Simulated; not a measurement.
# EuCd2Sb2 (P-3m1): further runs

The runs below take EuCd2Sb2 through band structure, with PBEsol, RPBE.

Everything below comes from runs of the program. Logs are shortened: lines on timing, memory, paths and dates and some standing lists are left out, and cuts for length are marked.

## (1) The crystal as given

It takes space group P-3m1 (No. 164, trigonal). The conventional cell has a = 4.744 Å, b = 4.744 Å, c = 7.705 Å, α = 90.00°, β = 90.00°, γ = 120.00°. Around Eu (site symmetry -3m) lie 6 Sb at 3.33 Å. Sb (site symmetry 3m) is surrounded by 4 Cd at 2.89 to 3.00 Å. Around Cd (site symmetry 3m) lie 4 Sb at 2.89 to 3.00 Å.

The cell is a database's computed one.

## (2) Band structure, PBEsol, non-collinear spin, ferromagnetic start, spin-orbit coupling

input.yaml reads:

```yaml
crystal:
  lattice:
    - [4.7439215846, 0.0, 0.0]
    - [-2.3719607923, 4.1083566058, 0.0]
    - [0.0, 0.0, 7.70451817]
  atoms:
    - { symbol: Eu, position: [0.0, 0.0, 0.0], spin: 6.999, spin_axis: [4.041, 4.041, 4.041] }
    - { symbol: Sb, position: [0.3333333333, 0.6666666667, 0.24558791] }
    - { symbol: Sb, position: [0.6666666667, 0.3333333333, 0.75441209] }
    - { symbol: Cd, position: [0.3333333333, 0.6666666667, 0.63469581] }
    - { symbol: Cd, position: [0.6666666667, 0.3333333333, 0.36530419] }
hamiltonian:
  xc: pbesol
  pseudopotentials: { kind: paw_fr }
magnetization:
  noncollinear: true
  spin_orbit: true
kpoints:
  mp_grid: { grid: [5, 5, 3] }
  band_path:
    path:
      - [[0.0, 0.0, 0.0], [0.5, 0.0, 0.0], [0.3333333333, 0.3333333333, 0.0], [0.0, 0.0, 0.0], [0.0, 0.0, 0.5], [0.5, 0.0, 0.5], [0.3333333333, 0.3333333333, 0.5], [0.0, 0.0, 0.5]]
      - [[0.5, 0.0, 0.5], [0.5, 0.0, 0.0]]
      - [[0.3333333333, 0.3333333333, 0.0], [0.3333333333, 0.3333333333, 0.5]]
    npoints: 14
scf:
  occupations: { method: fermi_dirac, width: 0.05 }
  n_extra_bands: 12
output:
  forces: true
  stress: true
  eigenvalues: true
  fatbands: true
  write_density: true
  write_potential: true
  elf: true
  volumetric_format: npy
```

Potentials or basis: built-in PAW.

On the command line:

```bash
$ dft run input.yaml --threads 2 --pin off --max-ram 5632MiB --backend cpu --events-out ev --progress --plain --runs-dir out
```

Output:

```text
Warning: output.stress: scf.convergence.dr2_threshold = 1e-7 eV (the SCF's general default) is looser than the 5e-10 eV advised for a printed stress (1e-10 eV for each atom of the cell: 5). What an SCF threshold leaves in a stress goes as its square root, and in the free energy as the threshold itself, and one threshold admits the most on a small cell: of the crystals measured, under no hybrid functional and no lock of the moments, on runs that ended without the residual-converged pass, on stresses that held no estimate of that error, the worst erred by over 100 MPa in a component at 1e-7 eV an atom and by under 5 at 1e-10. Set scf.convergence.dr2_threshold to 5e-10 eV or tighter. The threshold is an SCF's pass mark: one that does not reach it within its budget of iterations ends unconverged, or closes short of it on a stop that the run arms, and scf.convergence.dr2_threshold's page says what that costs each kind of run
Warning: RAYON_NUM_THREADS=2 ignored (pool sized by the plan → 2); use --threads N
Eu: projections on atomic orbitals take those of the free atom [Kr 4d10] 4f7 5s2 5p6 5d0 6s2, of charge +0.00 (hamiltonian.pseudopotentials.projection_atoms); the dataset's partial waves leave at most 9.9e-4 of an orbital's norm unspanned inside its sphere
scf.n_extra_bands = 12 over 87 filled bands (N_el = 87.0): the run solves 99 bands
Engine: dft, x86_64-unknown-linux-gnu
Pseudopotentials: kind: paw_fr
Pseudopotential: Eu, paw_fr, valence charge 17, recommended cutoff 420 eV (normal), Eu.paw#standard-fr
Pseudopotential: Sb, paw_fr, valence charge 15, recommended cutoff 420 eV (normal), Sb.paw#standard-fr
Pseudopotential: Cd, paw_fr, valence charge 20, recommended cutoff 420 eV (normal), Cd.paw#standard-fr
Functional definition: PBEsol
  exchange = pbesol_x
  correlation = pbesol_c
Crystal: 5 atoms, lattice volume = 150.159 Å³
Basis set: ecut = 420 eV, 2875 PW (Γ), exchange–correlation on 64×64×108 points (8 copies of the dense FFT grid, shifted against one another)
Bands: 99, of which v1, the nominal top of the filled ones, is band 87 counted from 1 (86 counted from 0)
Symmetry: 2 space group operations
Magnetic group: BNS 2.4 (UNI 4), of the structure as read, at distance tolerance 5.3e-5 Å
k-points: 38 of 75
Projection manifold: j_resolved (fully-relativistic pseudo-atomic orbitals)
Non-local potential: Eu, projectors of the file, l = 0: 3, l = 1: 4, l = 2: 4, l = 3: 6
Non-local potential: Sb, projectors of the file, l = 0: 2, l = 1: 4, l = 2: 4, l = 3: 4
Non-local potential: Cd, projectors of the file, l = 0: 3, l = 1: 4, l = 2: 4, l = 3: 2
PAW form: soft (Blöchl's): semilocal exchange-correlation on the pseudo side does not see the compensation charge
PAW frozen core: Eu, regenerated for the run's functional, and the local potential with it (the file was generated under x = pbe(κ = 0.804, μ = 0.2195149727645171), c = pbe(β = 0.06672455060314922))
PAW frozen core: Sb, regenerated for the run's functional, and the local potential with it (the file was generated under x = pbe(κ = 0.804, μ = 0.2195149727645171), c = pbe(β = 0.06672455060314922))
PAW frozen core: Cd, regenerated for the run's functional, and the local potential with it (the file was generated under x = pbe(κ = 0.804, μ = 0.2195149727645171), c = pbe(β = 0.06672455060314922))
PAW one-centre angular grid: Eu, 590 points (default); XC on 64 Gauss nodes
PAW one-centre angular grid: Sb, 590 points (default); XC on 64 Gauss nodes
PAW one-centre angular grid: Cd, 590 points (default); XC on 64 Gauss nodes
Initial density: superposition of atomic densities (chi_scale 0.1, normalization cell)
[... 38 lines left out ...]
at 3 of the mixer's solves, the last at iteration 20, it left a direction of its history that read negative out of its fit and stepped the other way along it
SCF 1 converged in 31 iterations: F = -37870.205167 eV  dr2 = 8.87e-9
NSCF: frozen V_eff on 129 k-points
SCF converged after 31 iterations
Magnetization: |M| = 6.9028 μB,  M = (+4.6530, +5.0933, -0.2364) μB
Absolute magnetization: 7.0634 μB (∫|m|, with the PAW one-centre terms)
Moment direction: turned by 0.6510 rad
  site 0: m = (+4.5726, +5.0054, -0.2323) μB, |m| = 6.7836 μB  (R = 1.37 Å)
  site 1: m = (-0.0153, -0.0167, +0.0008) μB, |m| = 0.0226 μB  (R = 1.19 Å)
  site 2: m = (-0.0153, -0.0167, +0.0008) μB, |m| = 0.0226 μB  (R = 1.19 Å)
  site 3: m = (-0.0001, -0.0001, +0.0000) μB, |m| = 0.0001 μB  (R = 1.19 Å)
  site 4: m = (-0.0001, -0.0001, +0.0000) μB, |m| = 0.0001 μB  (R = 1.19 Å)
Free energy (F): -37870.205167 eV
Harris-Foulkes:  -37870.205167 eV  (|F-HF|=1.41e-8)
Internal energy: -37870.186749 eV  (E = F + TS)
E sigma→0 (E₀):  -37870.195958 eV
Entropy (-TS):   -0.018418 eV (-3.684 meV/atom)
Fermi energy:    10.551824 eV
--- Per-component energies (eV) ---
  E_band       = -1294.038477
  E_kinetic    = 1776.998749
  E_local      = -12716.602322  (includes V_loc(G=0)·N_el)
  E_nonlocal   = 1276.583262
  E_hartree    = 5750.994397
  E_xc         = -801.817625
  E_vxc        = -837.650246  (∫ρ·V_xc dr)
  E_paw        = -23333.918049  (= ΣΔE_a)
  E_vpaw       = -2295.354637  (= ΣTr[D̂ρ^β])
  E_aug_tail   = 0.000020  (compensation charges beyond the density's cutoff)
  E_ewald      = -9824.372541
  E_core_change = 1.947360  (= ΣΔE_core)
  E_smearing   = -0.018418  (= −TS)
  E_closure    = 0.000000  (closes the sum)
  Σ components = -37870.205167   (vs F -37870.205167, Δ=0.00e0)
--- Forces (eV/Å), atoms counted from 1 ---
  atom   1  Eu     0.00000000     0.00000000     0.00000000
  atom   2  Sb    -0.00087709     0.00005581    -0.02210017
  atom   3  Sb     0.00087709    -0.00005581     0.02210017
  atom   4  Cd    -0.00069344     0.00003165     0.00362259
  atom   5  Cd     0.00069344    -0.00003165    -0.00362259
  max |Σ_I F_I| component: 0.00e0 eV/Å
--- Stress (GPa, compression-positive) ---
       -1.729581       0.002137      -0.005447
        0.002145      -1.729556      -0.000045
       -0.005456      -0.000054      -2.850620
  P = ⅓ Tr σ = -2.1033 GPa (-21.033 kbar)
--- Band table (eV; the first three rows and the last of 38) ---
  k-point 0: bands = ["-92.4645", "-92.4644", "-92.4642", "-92.4642", "-57.6243", "-57.6240", "-57.6228", "-57.6224", "-51.7760", "-51.7759", "-51.7736", "-51.7736", "-51.7716", "-51.7711", "-51.7689", "-51.7684", "-31.0484", "-28.0044", "-18.9060", "-18.9060", "-18.9059", "-18.9059", "-18.8992", "-18.8987", "-18.8970", "-18.8966", "-17.6699", "-17.6693", "-17.6692", "-17.6686", "-17.6592", "-17.6591", "-17.6586", "-17.6584", "-17.6532", "-17.6526", "-17.6506", "-17.6500", "-12.0704", "-11.3335", "-8.7580", "-7.6465", "-6.9874", "-6.5830", "-0.0556", "-0.0417", "0.3356", "0.3461", "0.9823", "0.9823", "0.9899", "0.9900", "1.0516", "1.0520", "1.3019", "1.3053", "1.6467", "1.6469", "1.6968", "1.6968", "1.7431", "1.7454", "1.8233", "1.8244", "1.8749", "1.8749", "2.1953", "2.2141", "5.4659", "5.5486", "8.6127", "8.6159", "8.9498", "8.9540", "9.4312", "9.5469", "9.6148", "9.8254", "9.9054", "10.0654", "10.1260", "10.1806", "10.2293", "10.3125", "10.4200", "10.6107", "10.6917", "10.7969", "10.8116", "10.8397", "10.8803", "11.6359", "11.8732", "11.9160", "12.1635", "12.3992", "12.4067", "12.9100", "12.9106"]
  k-point 1: bands = ["-92.4645", "-92.4644", "-92.4642", "-92.4642", "-57.6243", "-57.6240", "-57.6228", "-57.6224", "-51.7760", "-51.7759", "-51.7736", "-51.7736", "-51.7716", "-51.7711", "-51.7689", "-51.7684", "-31.0484", "-28.0044", "-18.9061", "-18.9060", "-18.9059", "-18.9058", "-18.8991", "-18.8989", "-18.8969", "-18.8967", "-17.6700", "-17.6693", "-17.6691", "-17.6685", "-17.6591", "-17.6589", "-17.6588", "-17.6586", "-17.6531", "-17.6527", "-17.6505", "-17.6501", "-12.0705", "-11.3335", "-8.7582", "-7.6468", "-6.9875", "-6.5835", "0.0712", "0.0840", "0.3071", "0.3240", "0.9841", "0.9842", "0.9880", "0.9880", "1.0549", "1.0555", "1.2481", "1.2536", "1.6497", "1.6499", "1.6901", "1.6961", "1.6995", "1.6996", "1.8299", "1.8309", "1.8715", "1.8716", "1.9881", "2.0019", "6.2033", "6.2595", "8.4495", "8.5742", "8.8494", "8.8663", "9.1718", "9.1767", "9.4006", "9.4167", "9.7826", "9.8037", "9.9123", "10.0280", "10.0959", "10.1791", "10.2248", "10.2681", "10.3233", "10.5199", "10.5345", "11.5023", "11.5551", "11.9373", "11.9413", "12.4565", "12.4605", "12.8130", "13.0631", "13.3997", "13.4026"]
  k-point 2: bands = ["-92.4645", "-92.4644", "-92.4643", "-92.4642", "-57.6242", "-57.6239", "-57.6229", "-57.6226", "-51.7758", "-51.7758", "-51.7739", "-51.7739", "-51.7712", "-51.7707", "-51.7691", "-51.7686", "-31.0479", "-28.0037", "-18.9060", "-18.9058", "-18.9058", "-18.9057", "-18.8991", "-18.8987", "-18.8970", "-18.8965", "-17.6695", "-17.6692", "-17.6688", "-17.6685", "-17.6594", "-17.6591", "-17.6585", "-17.6584", "-17.6530", "-17.6525", "-17.6504", "-17.6499", "-12.0735", "-11.3411", "-8.7623", "-7.6574", "-7.0108", "-6.5892", "0.1076", "0.1219", "0.3453", "0.3504", "1.0072", "1.0078", "1.0390", "1.0398", "1.0715", "1.0731", "1.3345", "1.3364", "1.6778", "1.6789", "1.6878", "1.6888", "1.7462", "1.7468", "1.8272", "1.8292", "1.8700", "1.8707", "2.3147", "2.3304", "5.8223", "5.9001", "7.1663", "7.2282", "8.0616", "8.1627", "8.5325", "8.6240", "9.2587", "9.3474", "9.5398", "9.7292", "9.8832", "9.9825", "10.1422", "10.1860", "10.2719", "10.3581", "10.4195", "11.1329", "11.2270", "11.5121", "11.7510", "12.1934", "12.4822", "12.6675", "12.8589", "13.0122", "13.0765", "13.1351", "13.3972"]
  k-point 37: bands = ["-92.4644", "-92.4644", "-92.4643", "-92.4642", "-57.6240", "-57.6236", "-57.6232", "-57.6228", "-51.7756", "-51.7756", "-51.7744", "-51.7743", "-51.7708", "-51.7703", "-51.7694", "-51.7689", "-31.0473", "-28.0028", "-18.9058", "-18.9057", "-18.9056", "-18.9055", "-18.8990", "-18.8986", "-18.8968", "-18.8965", "-17.6691", "-17.6689", "-17.6683", "-17.6682", "-17.6593", "-17.6591", "-17.6586", "-17.6585", "-17.6527", "-17.6524", "-17.6501", "-17.6497", "-12.0781", "-11.3499", "-8.7699", "-7.6714", "-7.0358", "-6.6000", "0.2884", "0.2930", "0.3746", "0.3777", "1.0228", "1.0240", "1.0498", "1.0509", "1.1903", "1.1917", "1.4006", "1.4027", "1.6991", "1.7006", "1.7299", "1.7305", "1.7656", "1.7667", "1.8146", "1.8162", "1.9904", "1.9951", "2.3688", "2.3875", "5.9225", "5.9744", "6.1512", "6.1892", "7.7223", "7.7842", "7.9097", "7.9904", "8.4673", "8.5835", "8.9901", "9.1227", "9.8531", "9.9456", "10.0700", "10.1725", "10.2388", "10.3054", "10.3907", "11.4110", "11.6568", "11.6647", "11.9062", "12.3127", "12.6475", "12.9851", "13.0959", "13.1531", "13.2433", "13.6662", "13.8908"]
```

It took 6 min on 2 threads of Intel Xeon 6975P-C (Granite Rapids), shared host; peak memory 2.4 GiB.

Results:

| Property | Result |
| --- | --- |
| Free energy | -37870.2052 eV |
| Pressure | -2.1 GPa |
| Largest force | 0.022 eV/Å |
| Band gap on the k mesh | none (metal or under the smearing width) |
| Net moment | 6.90 μB per cell |
| Absolute moment | 7.06 μB per cell |

Forces in eV/Å, atoms in the order of the input:
```
Eu   0.000  0.000  0.000
Sb  -0.001  0.000 -0.022
Sb   0.001  0.000  0.022
Cd  -0.001  0.000  0.004
Cd   0.001  0.000 -0.004
```

Stress tensor (GPa, compression positive):
```
-1.73  0.00 -0.01
 0.00 -1.73  0.00
-0.01  0.00 -2.85
```

Levels at the corners of the path, in eV from the Fermi level:
```csv
point,band 83,band 84,band 85,band 86,band 87,band 88,band 89,band 90,band 91,band 92
Γ,-0.32,-0.24,-0.13,0.06,0.14,0.25,0.26,0.29,0.33,1.08
M,-0.49,-0.41,-0.31,-0.24,-0.15,-0.14,0.10,1.72,1.80,1.88
K,-0.50,-0.41,-0.31,-0.25,-0.18,1.46,1.69,1.71,1.72,2.01
Γ,-0.32,-0.24,-0.13,0.06,0.14,0.25,0.26,0.29,0.33,1.08
A,-0.45,-0.38,-0.37,-0.30,-0.25,-0.08,-0.07,0.97,1.01,1.36
L,-0.44,-0.39,-0.31,-0.22,-0.10,0.24,0.62,0.80,0.95,0.96
H,-0.49,-0.40,-0.32,-0.24,-0.18,1.01,1.01,1.24,1.24,2.13
A,-0.45,-0.38,-0.37,-0.30,-0.25,-0.08,-0.07,0.97,1.01,1.36
L,-0.44,-0.39,-0.31,-0.22,-0.10,0.24,0.62,0.80,0.95,0.96
M,-0.49,-0.41,-0.31,-0.24,-0.15,-0.14,0.10,1.72,1.80,1.88
K,-0.50,-0.41,-0.31,-0.25,-0.18,1.46,1.69,1.71,1.72,2.01
H,-0.49,-0.40,-0.32,-0.24,-0.18,1.01,1.01,1.24,1.24,2.13
```

Moments on the atoms (μB; x, y, z):
```
Eu   4.31  4.72 -0.22
Sb  -0.01 -0.01  0.00
Sb  -0.01 -0.01  0.00
Cd   0.00  0.00  0.00
Cd   0.00  0.00  0.00
```

Caveat: a cell with one magnetic atom can't hold antiferromagnetic order, which such compounds often take; without U or exact exchange the f levels are misplaced, which can close gaps and shift moments and volumes; the PAW data sets come from PBE, with cores solved anew for the run's functional, which leaves a small shift of forces and pressure; the thresholds are loose for stress. The state reached can hang on the start; a lower one may exist.

(Continued in part 2 of 2.)
